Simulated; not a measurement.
ZrO2: field gradients at two levels of theory

Cell: a refined structure from the COD whose atoms were relaxed with PBE, the cell held.

```cif
data_ZrO2
_symmetry_space_group_name_H-M 'P2_1/c'
_symmetry_Int_Tables_number 14
_cell_length_a 5.1420
_cell_length_b 5.2087
_cell_length_c 5.3099
_cell_angle_alpha 90.000
_cell_angle_beta 99.173
_cell_angle_gamma 90.000
loop_
_atom_site_label
_atom_site_type_symbol
_atom_site_symmetry_multiplicity
_atom_site_Wyckoff_symbol
_atom_site_fract_x
_atom_site_fract_y
_atom_site_fract_z
Zr Zr 4 e 0.2768 0.0423 0.2098
O5 O 4 e 0.0719 0.3389 0.3392
O9 O 4 e 0.4479 0.7581 0.4795
```

One atom of each set is listed.

First run. Computed with an electronic-structure code: DFT, PBE, plane waves and PAW, scalar-relativistic, 420 eV cutoff, Γ-centred 6×6×6 k-points, Fermi–Dirac smearing 0.02 eV.

```tsv
site	V_zz (10²¹ V/m²)	η
Zr	5.63	0.13
O5	1.06	0.83
O9	1.11	0.81
```

Second run. The same atoms and settings, except that spin–orbit coupling is included (fully relativistic PAW files).

(1) Given the first result, estimate the second.

Results:

(1) 

| site | V_zz | η | change of V_zz |
| --- | --- | --- | --- |
| Zr | 5.63 | 0.13 | 0.00 |
| O5 | 1.06 | 0.83 | 0.00 |
| O9 | 1.11 | 0.81 | 0.00 |

No V_zz moves by more than 0.01.

At this cell the principal stresses reach 6 GPa in size with PBE, which can matter for small gradients.

Time and hardware: of two timed runs behind this (inputs of 12 atoms), the shorter took 30 s of wall time and the longer 2 min, on 4 threads of Arm Neoverse V2. Launch command: `dft run input.yaml --threads 4 --pin off --max-ram 8192MiB --backend cpu --events-out ev --progress --plain --runs-dir out`. The hosts were shared with other jobs. The program was a development build.
